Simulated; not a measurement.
**FeSbO4: magnetic states**

The task, for FeSbO4: find which magnetic order is lowest.

Program: an electronic-structure code. Level of theory: DFT PBE, scalar-relativistic, plane waves, PAW for the base; runs at other levels say so in their headings and inputs. These are calculated values, not measurements.

## 1. The starting structure

The structure is orthorhombic, space group Cmmm (No. 65). Conventional cell: a = 6.473 Å, b = 6.698 Å, c = 3.075 Å, α = 90.00°, β = 90.00°, γ = 90.00°. Around Fe (site symmetry mmm) lie 6 O at 2.00 to 2.06 Å. Sb (site symmetry mmm) has 6 O at 1.96 to 2.01 Å as nearest neighbours. O (site symmetry 2mm) is surrounded by 1 Sb at 1.96 Å and 2 Fe at 2.00 Å. O (site symmetry m2m) has 2 Sb at 2.01 Å and 1 Fe at 2.06 Å as nearest neighbours.

As a file:

```xyz
6
Lattice="3.2363 -3.3489 0.0000 3.2363 3.3489 0.0000 0.0000 0.0000 3.0751" Properties=species:S:1:pos:R:3 pbc="T T T"
Fe    3.2363    0.0000    1.5376
Sb    0.0000    0.0000    0.0000
O     1.9589    0.0000    0.0000
O     4.5138    0.0000    0.0000
O     3.2363    2.0568    1.5376
O     3.2363   -2.0568    1.5376
```

The structure comes from the Materials Project (structure only); it is used as listed.

## 2. The base input

input.yaml

```yaml
crystal:
  lattice:
    - [3.2363364005, -3.3488517124, 0.0]
    - [3.2363364005, 3.3488517124, 0.0]
    - [0.0, 0.0, 3.07510828]
  atoms:
    - { symbol: Fe, position: [0.5, 0.5, 0.5], spin: 4.04 }
    - { symbol: Sb, position: [0.0, 0.0, 0.0] }
    - { symbol: O, position: [0.30264023, 0.30264023, 0.0], spin: 0.21 }
    - { symbol: O, position: [0.69735977, 0.69735977, 0.0], spin: 0.21 }
    - { symbol: O, position: [0.19291241, 0.80708759, 0.5], spin: 0.12 }
    - { symbol: O, position: [0.80708759, 0.19291241, 0.5], spin: 0.12 }
basis:
  ecutwfc: 420
kpoints:
  mp_grid: { grid: [8, 8, 12] }
hamiltonian:
  xc: pbe
scf:
  occupations: { method: gaussian, width: 0.1 }
output:
  forces: true
  stress: true
  eigenvalues: true
  populations: true
magnetization:
  spin_polarized: true
```

Its results, from an earlier run: -2205.3790 eV/atom at zero smearing, pressure 7.77 GPa, largest force 0.574 eV/Å, no gap on the mesh, site moments Fe +3.69, O +0.20 (×2), O +0.11 (×2) μB, in 15 SCF cycles and 88 s.

## 3. Relaxation, start: no spin polarisation

input.yaml

```yaml
crystal:
  lattice:
    - [3.2363364005, -3.3488517124, 0.0]
    - [3.2363364005, 3.3488517124, 0.0]
    - [0.0, 0.0, 3.07510828]
  atoms:
    - { symbol: Fe, position: [0.5, 0.5, 0.5] }
    - { symbol: Sb, position: [0.0, 0.0, 0.0] }
    - { symbol: O, position: [0.30264023, 0.30264023, 0.0] }
    - { symbol: O, position: [0.69735977, 0.69735977, 0.0] }
    - { symbol: O, position: [0.19291241, 0.80708759, 0.5] }
    - { symbol: O, position: [0.80708759, 0.19291241, 0.5] }
basis:
  ecutwfc: 420
kpoints:
  mp_grid: { grid: [8, 8, 12] }
hamiltonian:
  xc: pbe
scf:
  occupations: { method: gaussian, width: 0.1 }
  lower_state_search: "off"
output:
  forces: true
  stress: true
  eigenvalues: true
relax:
  adjacent_minimum: "off"
  f_tol: 0.01
  max_steps: 60
  cell: { stress_tol: 0.05 }
```

On the command line:

```console
> dft run input.yaml --threads 1 --pin off --max-ram 2560MiB --backend cpu --events-out ev --progress --plain --runs-dir out
```

Output:

```text
Warning: RAYON_NUM_THREADS=1 ignored (pool sized by the plan → 1); use --threads N
Engine: dft, aarch64-unknown-linux-gnu
Pseudopotentials: kind: paw
Pseudopotential: Fe, paw, valence charge 16, recommended cutoff 420 eV (normal), Fe.paw
Pseudopotential: Sb, paw, valence charge 15, recommended cutoff 420 eV (normal), Sb.paw
Pseudopotential: O, paw, valence charge 6, recommended cutoff 420 eV (normal), O.paw
Functional definition: PBE
  parameter kappa = 0.804
  parameter beta = 0.06672455060314922
  exchange = pbe_x(kappa = kappa, mu = beta*pi^2/3)
  correlation = pbe_c(beta = beta)
Crystal: 6 atoms, lattice volume = 66.656 Å³
Basis set: ecut = 420 eV, 1291 PW (Γ), exchange–correlation on 64×64×48 points (8 copies of the dense FFT grid, shifted against one another)
Bands: 34, of which v1, the nominal top of the filled ones, is band 28 counted from 1 (27 counted from 0)
Symmetry: 8 space group operations
Space group: Cmmm (ITA 65), of the structure as read, at distance tolerance 4.1e-5 Å
k-points: 147 of 768
Non-local potential: Fe, projectors of the file, l = 0: 3, l = 1: 2, l = 2: 3, l = 3: 1
Non-local potential: Sb, projectors of the file, l = 0: 2, l = 1: 2, l = 2: 2, l = 3: 2
Non-local potential: O, projectors of the file, l = 0: 2, l = 1: 2, l = 2: 1
PAW form: soft (Blöchl's): semilocal exchange-correlation on the pseudo side does not see the compensation charge
PAW one-centre angular grid: Fe, 590 points (default); XC on 64 Gauss nodes
PAW one-centre angular grid: Sb, 590 points (default); XC on 64 Gauss nodes
PAW one-centre angular grid: O, 110 points (default); XC on 64 Gauss nodes
Initial density: superposition of atomic densities (neutral atoms: chi_scale 0, normalization atom), corrected by the library's trained network
Initial wavefunctions: pseudopotential atomic-orbital guess
Functional: x = pbe(κ = 0.804, μ = 0.2195149727645171), c = pbe(β = 0.06672455060314922)
SCF iter   1: F=—  HF=-13231.552118 eV  |F-HF|=—  |Δ(HF+E_count)|=         —  Δρ=1.10e-2  dr2=2.49e-2  ethr=1.77e-3  ⟨swp⟩=5.8  Hψ=21346  notcnv=0
preconditioner: auto → LDOS  [metal: Δε(μ)=0.003 eV  Ē_g=16.506 eV  σ=0.100 eV  W_gap=0.02  n_scr=18 (ndim 8)  ℏωp=31.2 eV  f_vac=0.040  D(μ)=6.64/eV (n_scr^D=76)  β→1.0]
SCF iter   2: F=—  HF=-13231.555967 eV  |F-HF|=—  |Δ(HF+E_count)|=   3.85e-3  Δρ=1.41e-2  dr2=4.62e-2  ethr=4.54e-5  ⟨swp⟩=2.0  Hψ=10606  notcnv=0  defer=37
SCF iter   3: F=—  HF=-13231.550005 eV  |F-HF|=—  |Δ(HF+E_count)|=   5.96e-3  Δρ=9.47e-3  dr2=1.75e-2  ethr=4.54e-5  ⟨swp⟩=1.7  Hψ=6073  notcnv=0  defer=37
SCF iter   4: F=—  HF=-13231.546603 eV  |F-HF|=—  |Δ(HF+E_count)|=   3.40e-3  Δρ=2.70e-3  dr2=3.99e-3  ethr=3.19e-5  ⟨swp⟩=1.0  Hψ=4770  notcnv=0  defer=37
SCF iter   5: F=—  HF=-13231.546371 eV  |F-HF|=—  |Δ(HF+E_count)|=   2.33e-4  Δρ=1.89e-3  dr2=2.21e-3  ethr=7.25e-6  ⟨swp⟩=1.0  Hψ=4770  notcnv=0  defer=37
SCF iter   6: F=—  HF=-13231.546205 eV  |F-HF|=—  |Δ(HF+E_count)|=   1.65e-4  Δρ=6.36e-4  dr2=1.90e-4  ethr=4.02e-6  ⟨swp⟩=1.0  Hψ=4771  notcnv=0  defer=37
SCF iter   7: F=—  HF=-13231.546195 eV  |F-HF|=—  |Δ(HF+E_count)|=   1.04e-5  Δρ=3.08e-4  dr2=4.95e-5  ethr=3.45e-7  ⟨swp⟩=2.1  Hψ=7545  notcnv=0  defer=37
SCF iter   8: F=—  HF=-13231.546225 eV  |F-HF|=—  |Δ(HF+E_count)|=   2.96e-5  Δρ=5.80e-5  dr2=1.63e-6  ethr=9.00e-8  ⟨swp⟩=2.0  Hψ=5163  notcnv=0  defer=37
SCF iter   9: F=-13231.546225 eV  HF=-13231.546225 eV  |F-HF|=1.96e-8  |Δ(HF+E_count)|=   6.34e-8  Δρ=1.84e-5  dr2=8.01e-8  ethr=1.82e-10  ⟨swp⟩=8.0  Hψ=23769  notcnv=0
SCF 1 converged in 9 iterations: F = -13231.546225 eV  dr2 = 8.01e-8
relax step   1: F+E_penalty+E_count = -13231.54622457 eV  Δ(F+E_penalty+E_count) = +0.000e0 eV  max|allowed force component| = 2.276e0 eV/Å  Δτ_max = 0.0000 Å  P = -4.654 GPa  Ω = 66.656 Å³  (9 SCF iters, dr2 threshold 1.00e-7 eV, accepted)
Crystal: 6 atoms, lattice volume = 65.209 Å³
Basis set: ecut = 420 eV, 1251 PW (Γ), exchange–correlation on 64×64×48 points (8 copies of the dense FFT grid, shifted against one another)
Initial density: handed on by an earlier stage of this run
Initial wavefunctions: those handed on with the density
iter 1 solved again at ethr=1.05e-4 eV; its pass at ethr=3.10e-3 eV (dr2=5.76e-2 eV) is discarded
SCF iter   1: F=—  HF=-13231.838334 eV  |F-HF|=—  |Δ(HF+E_count)|=         —  Δρ=1.58e-2  dr2=5.78e-2  ethr=1.05e-4  ⟨swp⟩=1.0  Hψ=23752  notcnv=0
preconditioner: auto → LDOS  [metal: Δε(μ)=0.004 eV  Ē_g=16.505 eV  σ=0.100 eV  W_gap=0.02  n_scr=18 (ndim 8)  ℏωp=31.5 eV  f_vac=0.027  D(μ)=6.07/eV (n_scr^D=68)  β→1.0]
SCF iter   2: F=—  HF=-13231.876850 eV  |F-HF|=—  |Δ(HF+E_count)|=   3.85e-2  Δρ=3.18e-2  dr2=1.58e-1  ethr=1.05e-4  ⟨swp⟩=2.0  Hψ=9733  notcnv=0  recentre
SCF iter   3: F=—  HF=-13231.832802 eV  |F-HF|=—  |Δ(HF+E_count)|=   4.40e-2  Δρ=7.40e-3  dr2=1.43e-2  ethr=1.05e-4  ⟨swp⟩=2.0  Hψ=9910  notcnv=0  defer=16
SCF iter   4: F=—  HF=-13231.831198 eV  |F-HF|=—  |Δ(HF+E_count)|=   1.60e-3  Δρ=1.51e-3  dr2=1.38e-3  ethr=2.59e-5  ⟨swp⟩=1.0  Hψ=5490  notcnv=0  defer=16
SCF iter   5: F=—  HF=-13231.831224 eV  |F-HF|=—  |Δ(HF+E_count)|=   2.59e-5  Δρ=1.29e-3  dr2=8.71e-4  ethr=2.51e-6  ⟨swp⟩=1.0  Hψ=4835  notcnv=0  defer=16
SCF iter   6: F=—  HF=-13231.831161 eV  |F-HF|=—  |Δ(HF+E_count)|=   6.32e-5  Δρ=5.58e-4  dr2=1.45e-4  ethr=1.58e-6  ⟨swp⟩=1.0  Hψ=4785  notcnv=0  defer=16
SCF iter   7: F=—  HF=-13231.831093 eV  |F-HF|=—  |Δ(HF+E_count)|=   6.77e-5  Δρ=1.64e-4  dr2=1.52e-5  ethr=2.64e-7  ⟨swp⟩=1.0  Hψ=4785  notcnv=0  defer=16
SCF iter   8: F=-13231.831093 eV  HF=-13231.831093 eV  |F-HF|=9.98e-8  |Δ(HF+E_count)|=   5.42e-7  Δρ=3.09e-5  dr2=3.84e-7  ethr=1.09e-9  ⟨swp⟩=7.1  Hψ=24046  notcnv=0
the search or the solves at the SCF's close seem to have found levels that the self-consistency loop had missed (the run counts 1). By its estimate they hold under 1e-12 electrons; where the run keeps them, the occupations were computed again with them
SCF 2 converged in 8 iterations: F = -13231.831093 eV  dr2 = 3.84e-7
relax step   2: F+E_penalty+E_count = -13231.83109283 eV  Δ(F+E_penalty+E_count) = -2.849e-1 eV  max|allowed force component| = 8.436e-1 eV/Å  Δτ_max = 0.0646 Å  P = -3.232 GPa  Ω = 65.209 Å³  energy of the carried Pulay correction = +6.859e-3 eV  (8 SCF iters, dr2 threshold 6.00e-7 eV, accepted)
Crystal: 6 atoms, lattice volume = 63.146 Å³
Basis set: ecut = 420 eV, 1223 PW (Γ), exchange–correlation on 64×64×48 points (8 copies of the dense FFT grid, shifted against one another)
iter 1 solved again at ethr=4.48e-5 eV; its pass at ethr=3.10e-3 eV (dr2=2.46e-2 eV) is discarded
SCF iter   1: F=—  HF=-13231.904197 eV  |F-HF|=—  |Δ(HF+E_count)|=         —  Δρ=7.69e-3  dr2=2.48e-2  ethr=4.48e-5  ⟨swp⟩=1.0  Hψ=23587  notcnv=0
preconditioner: auto → LDOS  [metal: Δε(μ)=0.002 eV  Ē_g=16.656 eV  σ=0.100 eV  W_gap=0.01  n_scr=18 (ndim 8)  ℏωp=32.0 eV  f_vac=0.021  D(μ)=5.86/eV (n_scr^D=68)  β→1.0]
SCF iter   2: F=—  HF=-13231.902722 eV  |F-HF|=—  |Δ(HF+E_count)|=   1.47e-3  Δρ=4.48e-3  dr2=9.17e-3  ethr=4.48e-5  ⟨swp⟩=2.1  Hψ=8361  notcnv=0
SCF iter   3: F=—  HF=-13231.900493 eV  |F-HF|=—  |Δ(HF+E_count)|=   2.23e-3  Δρ=2.10e-3  dr2=1.21e-3  ethr=1.67e-5  ⟨swp⟩=2.0  Hψ=7393  notcnv=0
SCF iter   4: F=—  HF=-13231.900438 eV  |F-HF|=—  |Δ(HF+E_count)|=   5.56e-5  Δρ=2.11e-3  dr2=1.02e-3  ethr=2.20e-6  ⟨swp⟩=2.4  Hψ=9026  notcnv=0
SCF iter   5: F=—  HF=-13231.900319 eV  |F-HF|=—  |Δ(HF+E_count)|=   1.19e-4  Δρ=1.17e-3  dr2=5.02e-4  ethr=1.86e-6  ⟨swp⟩=1.0  Hψ=4998  notcnv=0
SCF iter   6: F=—  HF=-13231.900278 eV  |F-HF|=—  |Δ(HF+E_count)|=   4.13e-5  Δρ=5.90e-4  dr2=1.51e-4  ethr=9.13e-7  ⟨swp⟩=1.0  Hψ=4998  notcnv=0
SCF iter   7: F=—  HF=-13231.900264 eV  |F-HF|=—  |Δ(HF+E_count)|=   1.38e-5  Δρ=2.05e-4  dr2=2.19e-5  ethr=2.75e-7  ⟨swp⟩=1.0  Hψ=4998  notcnv=0
SCF iter   8: F=-13231.900262 eV  HF=-13231.900262 eV  |F-HF|=2.47e-7  |Δ(HF+E_count)|=   1.62e-6  Δρ=3.86e-5  dr2=5.07e-7  ethr=1.09e-9  ⟨swp⟩=5.0  Hψ=23587  notcnv=0
the search or the solves at the SCF's close seem to have found levels that the self-consistency loop had missed (the run counts 1). By its estimate they hold under 1e-12 electrons; where the run keeps them, the occupations were computed again with them
SCF 3 converged in 8 iterations: F = -13231.900262 eV  dr2 = 5.07e-7
relax step   3: F+E_penalty+E_count = -13231.90026207 eV  Δ(F+E_penalty+E_count) = -6.917e-2 eV  max|allowed force component| = 3.218e-1 eV/Å  Δτ_max = 0.0521 Å  P = +2.514 GPa  Ω = 63.146 Å³  energy of the carried Pulay correction = +1.690e-2 eV  (8 SCF iters, dr2 threshold 6.00e-7 eV, accepted)
[... 11 lines left out ...]
relax step   4: F+E_penalty+E_count = -13231.90946283 eV  Δ(F+E_penalty+E_count) = -9.201e-3 eV  max|allowed force component| = 6.599e-3 eV/Å  Δτ_max = 0.0151 Å  P = +0.098 GPa  Ω = 63.855 Å³  energy of the carried Pulay correction = +1.341e-2 eV  (6 SCF iters, dr2 threshold 6.00e-7 eV, accepted)
[... 8 lines left out ...]
relax step   5: F+E_penalty+E_count = -13231.90937483 eV  Δ(F+E_penalty+E_count) = +8.801e-5 eV  max|allowed force component| = 4.297e-3 eV/Å  Δτ_max = 0.0002 Å  P = -0.001 GPa  Ω = 63.879 Å³  energy of the carried Pulay correction = +1.330e-2 eV  (4 SCF iters, dr2 threshold 1.53e-7 eV, accepted)
[... 13 lines left out ...]
relax step   6: F+E_penalty+E_count = -13231.89917155 eV  Δ(F+E_penalty+E_count) = +1.020e-2 eV  max|allowed force component| = 4.852e-3 eV/Å  Δτ_max = 0.0000 Å  P = -0.261 GPa  Ω = 63.879 Å³  stress off target by 3.75e-1 GPa  SCF on the basis re-selected at this cell (its energy is not comparable with the rows above)  (9 SCF iters)
[... 12 lines left out ...]
relax step   7: F+E_penalty+E_count = -13231.89979145 eV  Δ(F+E_penalty+E_count) = -6.199e-4 eV  max|allowed force component| = 1.255e-2 eV/Å  Δτ_max = 0.0003 Å  P = +0.007 GPa  Ω = 63.781 Å³  energy of the carried Pulay correction = +5.026e-4 eV  (7 SCF iters, dr2 threshold 3.52e-7 eV, accepted)
[... 11 lines left out ...]
relax step   8: F+E_penalty+E_count = -13231.89981471 eV  Δ(F+E_penalty+E_count) = -2.326e-5 eV  max|allowed force component| = 1.400e-3 eV/Å  Δτ_max = 0.0006 Å  P = -0.002 GPa  Ω = 63.778 Å³  energy of the carried Pulay correction = +5.157e-4 eV  (7 SCF iters, dr2 threshold 9.84e-9 eV, accepted)
iter 1 solved again at ethr=7.74e-8 eV; its pass at ethr=3.10e-3 eV (dr2=4.26e-5 eV) is discarded
SCF iter   1: F=—  HF=-13231.899328 eV  |F-HF|=—  |Δ(HF+E_count)|=         —  Δρ=1.57e-5  dr2=2.39e-8  ethr=7.74e-8  ⟨swp⟩=3.0  Hψ=33997  notcnv=0
SCF iter   2: F=—  HF=-13231.899363 eV  |F-HF|=—  |Δ(HF+E_count)|=   3.51e-5  Δρ=8.66e-6  dr2=2.88e-8  ethr=4.34e-11  ⟨swp⟩=3.0  Hψ=10716  notcnv=0
SCF iter   3: F=—  HF=-13231.899363 eV  |F-HF|=—  |Δ(HF+E_count)|=   5.64e-9  Δρ=2.93e-6  dr2=3.15e-9  ethr=4.34e-11  ⟨swp⟩=2.0  Hψ=6778  notcnv=0
SCF iter   4: F=—  HF=-13231.899363 eV  |F-HF|=—  |Δ(HF+E_count)|=  6.80e-10  Δρ=3.49e-6  dr2=3.15e-9  ethr=5.72e-12  ⟨swp⟩=1.9  Hψ=8264  notcnv=0
SCF iter   5: F=—  HF=-13231.899363 eV  |F-HF|=—  |Δ(HF+E_count)|=  3.82e-10  Δρ=1.58e-6  dr2=1.18e-9  ethr=5.72e-12  ⟨swp⟩=1.0  Hψ=4998  notcnv=0
SCF iter   6: F=—  HF=-13231.899363 eV  |F-HF|=—  |Δ(HF+E_count)|=  7.82e-11  Δρ=8.87e-7  dr2=5.12e-10  ethr=2.15e-12  ⟨swp⟩=1.0  Hψ=4998  notcnv=0
SCF iter   7: F=-13231.899363 eV  HF=-13231.899363 eV  |F-HF|=1.09e-11  |Δ(HF+E_count)|=  4.18e-11  Δρ=2.04e-7  dr2=2.19e-11  ethr=1.00e-12  ⟨swp⟩=3.3  Hψ=17562  notcnv=0
SCF 9 converged in 7 iterations: F = -13231.899363 eV  dr2 = 2.19e-11
relax step   9: F+E_penalty+E_count = -13231.89936290 eV  Δ(F+E_penalty+E_count) = +4.518e-4 eV  max|allowed force component| = 1.387e-3 eV/Å  Δτ_max = 0.0000 Å  P = -0.009 GPa  Ω = 63.778 Å³  stress off target by 2.50e-2 GPa  SCF on the basis re-selected at this cell (its energy is not comparable with the rows above)  (7 SCF iters)
basis re-selected at this cell: Δ(F+E_penalty+E_count) = +4.518e-4 eV, ΔP = -0.008 GPa vs the last step (what re-selecting the basis moved, of the pressure what is left beyond the Pulay correction that the steps carried, after the strain that the cell walked since its last selection, with what the two solves' SCF thresholds leave and, on support functions, any second-order correction that the steps lacked; it is no measure of the basis error at this ecutwfc). This SCF's stress stands 2.50e-2 GPa from its target on what of the cell is left free (relax.cell.stress_tol is 5.00e-2 GPa) and its largest allowed force component is 1.39e-3 eV/Å (relax.f_tol is 1.00e-2 eV/Å): within both
SCF converged after 7 iterations
Free energy (F): -13231.899363 eV
Harris-Foulkes:  -13231.899363 eV  (|F-HF|=1.09e-11)
Internal energy: -13231.869490 eV  (E = F + TS)
E sigma→0 (E₀):  -13231.884427 eV
Entropy (-TS):   -0.029873 eV (-4.979 meV/atom)
Fermi energy:    11.460091 eV
--- Per-component energies (eV) ---
  E_band       = -445.401038
  E_kinetic    = 1256.033162
  E_local      = -5395.814968  (includes V_loc(G=0)·N_el)
  E_nonlocal   = 780.037407
  E_hartree    = 2239.513327
  E_xc         = -549.044558
  E_vxc        = -621.971056  (∫ρ·V_xc dr)
  E_paw        = -6578.372025  (= ΣΔE_a)
  E_vpaw       = -942.723198  (= ΣTr[D̂ρ^β])
  E_aug_tail   = 0.010704  (compensation charges beyond the density's cutoff)
  E_ewald      = -4984.232540
  E_smearing   = -0.029873  (= −TS)
  E_closure    = -0.000000  (closes the sum)
  Σ components = -13231.899363   (vs F -13231.899363, Δ=0.00e0)
--- Forces (eV/Å), atoms counted from 1 ---
  atom   1  Fe     0.00000000     0.00000000     0.00000000
  atom   2  Sb    -0.00000000    -0.00000000     0.00000000
  atom   3  O      0.00138726     0.00000000    -0.00000000
  atom   4  O     -0.00138726    -0.00000000     0.00000000
  atom   5  O      0.00000000     0.00054370    -0.00000000
  atom   6  O     -0.00000000    -0.00054370     0.00000000
  max |Σ_I F_I| component: 6.83e-18 eV/Å
--- Stress (GPa, compression-positive) ---
       -0.025022       0.000000       0.000000
        0.000000      -0.003276      -0.000000
        0.000000      -0.000000      -0.000128
  P = ⅓ Tr σ = -0.0095 GPa (-0.095 kbar)
--- Band table (eV; the first three rows and the last of 147) ---
  k-point 0: bands = ["-75.7975", "-42.0625", "-41.8239", "-41.6716", "-19.0462", "-18.8784", "-18.8574", "-18.7400", "-18.7249", "-9.8847", "-7.8107", "-6.9452", "-6.8701", "1.2801", "5.4881", "5.6615", "5.6670", "5.6865", "6.1351", "6.2917", "7.4326", "8.4591", "9.1533", "9.2510", "9.8647", "10.2471", "10.9421", "11.4502", "12.3445", "13.1986", "13.9987", "15.3620", "18.3872", "19.6388"]
  k-point 1: bands = ["-75.7974", "-42.0623", "-41.8262", "-41.6712", "-19.0302", "-18.8929", "-18.8555", "-18.7395", "-18.7288", "-9.8264", "-7.7510", "-6.9463", "-6.8803", "1.2759", "5.1559", "5.5859", "5.7470", "5.8148", "6.1756", "6.4590", "7.1327", "8.1720", "9.0956", "9.2068", "9.8125", "10.4000", "10.9988", "11.4205", "12.5678", "13.1602", "13.8401", "15.7151", "18.5595", "19.1816"]
  k-point 2: bands = ["-75.7970", "-42.0619", "-41.8325", "-41.6704", "-18.9870", "-18.9320", "-18.8497", "-18.7393", "-18.7379", "-9.6551", "-7.5848", "-6.9493", "-6.9206", "1.2512", "4.6149", "5.5056", "5.9253", "5.9525", "6.2097", "6.5222", "6.7976", "7.5176", "8.9178", "9.0133", "9.6457", "10.7135", "11.1780", "11.3499", "12.6918", "13.4059", "13.4920", "16.6067", "18.7581", "18.9437"]
  k-point 146: bands = ["-75.7956", "-42.0604", "-41.8581", "-41.6669", "-19.0884", "-18.8685", "-18.7829", "-18.7665", "-18.7284", "-8.3781", "-7.2937", "-7.0858", "-6.9643", "0.2441", "3.0787", "3.2946", "5.5830", "6.0886", "6.1587", "7.4612", "7.5989", "8.3044", "8.3178", "9.1368", "9.2492", "10.9353", "10.9506", "11.3258", "12.7401", "12.9643", "13.7122", "18.1220", "18.2712", "19.9037"]
--- Relaxed structure (7 steps of the walk, 7 accepted, 2 SCFs on fresh bases) ---
  F+E_penalty+E_count = -13231.89936290 eV   max|allowed force component| = 1.387e-3 eV/Å   (the final SCF, on the basis selected at the relaxed cell)
  cell:  # Å, volume = 63.7782 Å³
    - [3.178738339023269, -3.2422494453162134, 0.0]
    - [3.178738339023269, 3.2422494453162134, 0.0]
    - [0.0, 0.0, 3.0941499199924856]
  atoms:
    - { symbol: Fe, position: [0.5, 0.5, 0.5000000000000001] }
    - { symbol: Sb, position: [8.933576227885333e-20, 8.933576227885333e-20, 0.0] }
    - { symbol: O, position: [0.31674087307495424, 0.31674087307495424, 0.0] }
    - { symbol: O, position: [0.6832591269250458, 0.6832591269250458, 0.0] }
    - { symbol: O, position: [0.20154057197231284, 0.7984594280276871, 0.5000000000000001] }
    - { symbol: O, position: [0.7984594280276871, 0.20154057197231284, 0.5000000000000001] }
```

It took 3 min on 1 thread of Arm Neoverse V1, shared host; peak memory 0.54 GiB.

The steps of the relaxation:

| step | E - E(step 1) (eV/cell) | largest force component (eV/Å) | pressure (GPa) | volume (Å³) |
| --- | --- | --- | --- | --- |
| 1 | 0.0000 | 2.2756 | -4.65 | 66.66 |
| 2 | -0.2849 | 0.8436 | -3.23 | 65.21 |
| 3 | -0.3540 | 0.3218 | 2.51 | 63.15 |
| 4 | -0.3632 | 0.0066 | 0.10 | 63.86 |
| 5 | -0.3631 | 0.0043 | 0.00 | 63.88 |
| 6 | -0.3529 | 0.0049 | -0.26 | 63.88 |
| 7 | -0.3536 | 0.0125 | 0.01 | 63.78 |
| 8 | -0.3536 | 0.0014 | 0.00 | 63.78 |
| 9 | -0.3531 | 0.0014 | -0.01 | 63.78 |

Step 1 is the start. Steps 6, 9 each repeat the geometry before them on a plane-wave basis chosen anew, so the energy can jump there without any move.

Lengths and angles in the start's conventional setting:

|  | before | after | change |
| --- | --- | --- | --- |
| a (Å) | 6.473 | 6.357 | -1.8 % |
| b (Å) | 6.698 | 6.484 | -3.2 % |
| c (Å) | 3.075 | 3.094 | +0.6 % |
| volume (Å³/atom) | 11.11 | 10.63 | -4.3 % |
| shortest distance (Å) | 1.959 | 1.935 | -1.2 % |
| space group (0.01 Å) | Cmmm | Cmmm | same |

The run keeps the 8 symmetry operations of the start, so it could not have lowered the symmetry.

Result: -2205.3141 eV/atom at zero smearing, volume 10.63 Å³/atom and no gap on the mesh.

(Continued in part 2 of 4.)
